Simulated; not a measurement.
**Ti in place of Hf: HfB2 and TiB2**

Computed with DFT PBE, scalar-relativistic, plane waves, PAW. All cells share a 420 eV cutoff and Γ-centred k meshes spaced at most about 0.3 Å⁻¹ (about 0.25 or finer for metals, 2π included). No spin polarisation.

Formation energies are uncorrected and refer to the elements' standard structures at the same level.

HfB2 in the AlB2 type (P6/mmm (No. 191); COD) has a = 3.145 Å, c = 3.487 Å, 9.96 Å³/atom, shortest distance 1.82 Å (B–B), formation energy -1.01 eV/atom, no gap on its mesh:

```xyz
3
Lattice="3.1451 0.0000 0.0000 -1.5725 2.7237 0.0000 0.0000 0.0000 3.4873" Properties=species:S:1:pos:R:3 pbc="T T T"
Hf    0.0000    0.0000    0.0000
B     0.0000    1.8158    1.7436
B     1.5725    0.9079    1.7436
```

Question: The element Ti takes the place of Hf, and the cell is relaxed in the same type. What changes?

Answer: TiB2 (COD) has a = 3.032 Å, c = 3.224 Å, 8.56 Å³/atom, shortest distance 1.75 Å (B–B), formation energy -1.07 eV/atom, no gap on its mesh. The volume per atom changes by -14.1 % and the formation energy by -0.06 eV/atom (from unrounded values). The covalent radius goes from 1.75 Å (Hf) to 1.60 Å (Ti), a change of -0.15 Å, and the nearest contact of that site goes from 2.52 Å (Hf–B) to 2.38 Å (Ti–B); the electronegativity goes from 1.30 to 1.54.

```
CELL_PARAMETERS angstrom
3.03174 0.00000 0.00000
-1.51587 2.62556 0.00000
0.00000 0.00000 3.22443
ATOMIC_POSITIONS crystal
Ti 0.00000 0.00000 0.00000
B 0.33333 0.66667 0.50000
B 0.66667 0.33333 0.50000
```

Spin–orbit coupling, which can matter for Hf, is left out. A negative formation energy doesn't yet make a cell stable against other compositions.

Replacing Hf with Ti contracts the cell anisotropically: c shrinks proportionally more than a. The metal–boron contact shortens by nearly the difference in covalent radii, so size accounts for most of the volume change. The in-plane lattice parameter is held back by the stiff, covalently bonded boron honeycomb, whereas the interlayer spacing adapts more readily to the metal. Ti and Hf belong to the same group and supply the same number of valence electrons, so the filling of the boron network and metal d–boron p bonding states should remain similar. The absence of a gap in both cells fits the known metallic character of these diborides.

The slightly more negative formation energy of TiB2 doesn't follow from electronegativity, since the less electropositive Ti should favour less charge transfer to boron. Less stretching of the B–B bonds probably offsets this, but the total energies don't separate the two contributions. The difference is too small to establish a clear thermochemical preference, and neither it nor the shorter bonds determine which compound is stiffer or harder.
